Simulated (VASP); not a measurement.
Crystal: LaS.

```xyz
2
Lattice="0.0000 2.9270 2.9270 2.9270 0.0000 2.9270 2.9270 2.9270 0.0000" Properties=species:S:1:pos:R:3 pbc="T T T"
La    0.0000    0.0000    0.0000
S     2.9270    2.9270    2.9270
```

| Item | Value |
| --- | --- |
| Program | VASP 6.6.1 |
| Task | relaxation of cell and atoms |
| Functional | PBE |
| Dispersion | D3(BJ) |
| Potentials or basis | VASP PAW PBE potentials, release 64 (La, S) |
| Cutoff | 600 eV |
| k mesh | 12 × 12 × 12 |
| Occupations | methfessel-paxton, width 0.1 eV |
| Spin | no spin polarisation |

At the start: pressure -1.7 GPa; volume 25.08 Å³/atom.

**Question.** Where does the relaxation end?

**Answer.** Over 3 steps the energy falls by 2.9 meV/atom and the volume is 24.56 Å³/atom (-2.1 %); space group Fm-3m (No. 225, to 0.05 Å).

The path:
```csv
step,energy change (eV),largest force (eV/Å),pressure (GPa),volume (Å³)
1,0.0000,0.0000,-1.74,50.15
2,-0.0010,0.0000,1.70,48.21
3,-0.0057,0.0000,-0.01,49.12
```

Final structure:
```yaml
crystal:
  lattice:
    - [0.00000, 2.90676, 2.90676]
    - [2.90676, 0.00000, 2.90676]
    - [2.90676, 2.90676, 0.00000]
  atoms:
    - { symbol: La, position: [0.00000, 0.00000, 0.00000] }
    - { symbol: S, position: [0.50000, 0.50000, 0.50000] }
```

Caveat: pairwise dispersion overbinds metals, which lowers pressure and volume.

Run time: the PBE+D3(BJ) cell relaxation behind this (2 atoms in its input) took 2.4 min of wall time on one MPI rank of Intel Xeon Platinum 8488C (Sapphire Rapids). Command: `mpirun -np 1 vasp_std > vasp.out`. The host was shared, so the time is rough.
